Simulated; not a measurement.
InP (P6_3mc), an elastic constant from a strain scan

All numbers below come from an electronic-structure code, DFT PBE, scalar-relativistic, plane waves, PAW. Cutoff 420 eV, Γ-centred 9×9×6 k-points, Gaussian smearing of 0.05 eV. No spin polarisation. Energies are free energies at this smearing, counted from the undisturbed cell; pressure is positive in compression.

Reference structure (relaxed at this level; this wurtzite form isn't the usual structure):

```
In P
1.0
     4.20747    0.00000    0.00000
    -2.10374    3.64378    0.00000
     0.00000    0.00000    6.90212
In P
2 2
Direct
  0.66667 0.33333 0.50010
  0.33333 0.66667 0.00010
  0.66667 0.33333 0.87490
  0.33333 0.66667 0.37490
```

The cell is strained by ε times the Voigt pattern (0, 0, 0, 1, 0, 0) (xx, yy, zz, yz, xz, xy; engineering shear) with fractional coordinates fixed. The cell holds 4 atoms in V0 = 105.82 Å³. The stress column is τ = (1/V0) dE/dε, got from the stress tensor σ (compression positive) at each point as −det(1 + εP) σ : P(1 + εP)⁻¹, with P the pattern as a tensor.

```csv
ε,ΔE (meV/atom),τ (GPa)
-0.0175,0.853,-0.590
-0.0150,0.627,-0.506
-0.0100,0.278,-0.337
-0.0050,0.070,-0.169
0.0000,0.000,0.000
0.0050,0.070,0.169
0.0100,0.278,0.337
0.0150,0.627,0.506
0.0175,0.853,0.590
0.0200,?,?
```

Which combination of elastic constants does this scan measure, and how large is it?

For small ε, τ = τ0 + Kε with K = pᵀCp, which for this pattern is C44 in the Cartesian frame shown. The parabola through τ at ε = -0.0050, 0 and 0.0050 has slope K = 34 GPa at zero. The energies per cell, E = NΔE, of the wider pair ε = ±0.0175 give K = 2[E(ε₊)/ε₊ − E(ε₋)/ε₋]/[(ε₊ − ε₋)V0] = 34 GPa, in agreement. These are clamped-ion values.

Predict the withheld row at ε = 0.0200 from the harmonic law, and compare.

ΔE = V0(τ0 ε + Kε²/2)/N = 1.114 meV/atom and τ = 0.67 GPa. The calculation gives 1.114 meV/atom and 0.67 GPa, a miss of 0.01 meV/atom at most, so the harmonic law still holds here.

Forces appear on the atoms along this scan, and letting them relax would lower the energy and soften the response.

Cost: 6 runs of about 2.8 core-minutes in all, on Arm Neoverse V2 (shared hosts).